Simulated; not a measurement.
**GaP (zincblende) by several functionals**

Measured values to be reproduced:
- lattice constant a: 5.4505 Å (cubic lattice parameter, reported bulk value; Reported bulk literature value quoted for comparison; no source, method or temperature given; quoted in “Selective Growth of GaP Crystals on CMOS-Compatible Si Nanotip Wafers by Gas Source Molecular Beam Epitaxy”, 2024, pmc:10995952)
- band gap: 2.34 eV (fundamental indirect gap; 10 K; literature value quoted for comparison; method not stated, so exciton correction unknown; quoted in “Stacking defects in GaP nanowires: Electronic structure and optical properties”, 2018, arxiv:1810.01194)

The calculated numbers come from a PAW code. (Simulation; no magnetic order is allowed.)

Structure: GaP in the zincblende structure, at its r2SCAN minimum. It is cubic, F-43m (No. 216); a = 5.451 Å in the conventional setting, 20.24 Å³ an atom. Around Ga lie 4 P at 2.36 Å; around P lie 4 Ga at 2.36 Å.

```
Ga P
1.0
     0.00000    2.72540    2.72540
     2.72540    0.00000    2.72540
     2.72540    2.72540    0.00000
Ga P
1 1
Cartesian
  0.0000 0.0000 0.0000
  1.3627 1.3627 1.3627
```

Relaxed lattice by functional, symmetry kept:
```json
{"functional": "PBE", "k mesh": "8×8×8", "a (Å)": "5.506", "volume (Å³/atom)": "20.87"}
{"functional": "r2SCAN", "k mesh": "8×8×8", "a (Å)": "5.451", "volume (Å³/atom)": "20.24"}
```

On this one geometry the levels give:
```
  level  k mesh  gap (eV)      kind           edges  least direct gap (eV)        rough cost
    PBE   8×8×8      1.60  indirect  Γ → Γ–X (0.90)                   1.83    6 core-seconds
PBE+SOC   8×8×8      1.58  indirect  Γ → Γ–X (0.90)                   1.80   18 core-seconds
 r2SCAN   8×8×8      1.86  indirect  Γ → Γ–X (0.90)                   2.36    9 core-seconds
  HSE06   6×6×6      2.26  indirect  Γ → Γ–X (0.90)                   2.80  2.4 core-minutes
   PBE0   6×6×6      2.93  indirect  Γ → Γ–X (0.90)                   3.44  2.3 core-minutes
```
PBE: smearing of 0.02 eV; the others have fixed occupations.
Wave cutoffs: 420 eV, 500 eV (r2SCAN).
Points off the special ones are mesh points or PBE's searched band edges, reused at the other levels.
Costs come from shared machines and give only the order; PBE's includes the band path.

With HSE06 the valence top lies at Γ and the conduction bottom at Γ–X (0.90 of the way from Γ), 2.26 eV higher; the smallest vertical gap, at Γ, is 2.80 eV. Spin-orbit coupling changes the PBE gap by -0.03 eV, to 1.58 eV; at Γ the threefold valence level splits into a fourfold and a twofold level 0.084 eV apart, the fourfold one on top.

r2SCAN covers 38 % of the step from PBE to HSE06, while HSE06 needs about 15 times r2SCAN's cost (on a coarser mesh). Spin-orbit coupling moves the least or the direct gap by up to 0.03 eV, so it can be left out where a tenth of an eV counts. All these functionals give a gap of the same kind, indirect.

r2SCAN (ground state on 6×6×6): The electronic dielectric tensor ε∞ is 9.36 in all directions. Born charges, averaged over directions: Ga +2.15, P -2.15 e.

Calculation and measurement side by side:
- Lattice constant a, measured 5.4505 Å: PBE 5.506 (+1.0 %), r2SCAN 5.451 (0.0 %).
- Gap, measured 2.34 eV (indirect): PBE 1.60 (-0.74), PBE+SOC 1.58 (-0.76), r2SCAN 1.86 (-0.48), HSE06 2.26 (-0.08), PBE0 2.93 (+0.59) eV.
The calculated lattice is static; the measured one holds thermal expansion and zero-point motion. Measured gaps include zero-point and thermal shifts, optical ones also the exciton binding, and spin-orbit coupling, which only the levels marked +SOC hold. Reports marked as nanostructured, strained, doped, implanted or mixed samples, and transport gaps, were set aside.

The meshes of the hybrids are coarse, so their gaps aren't converged to the digits shown.
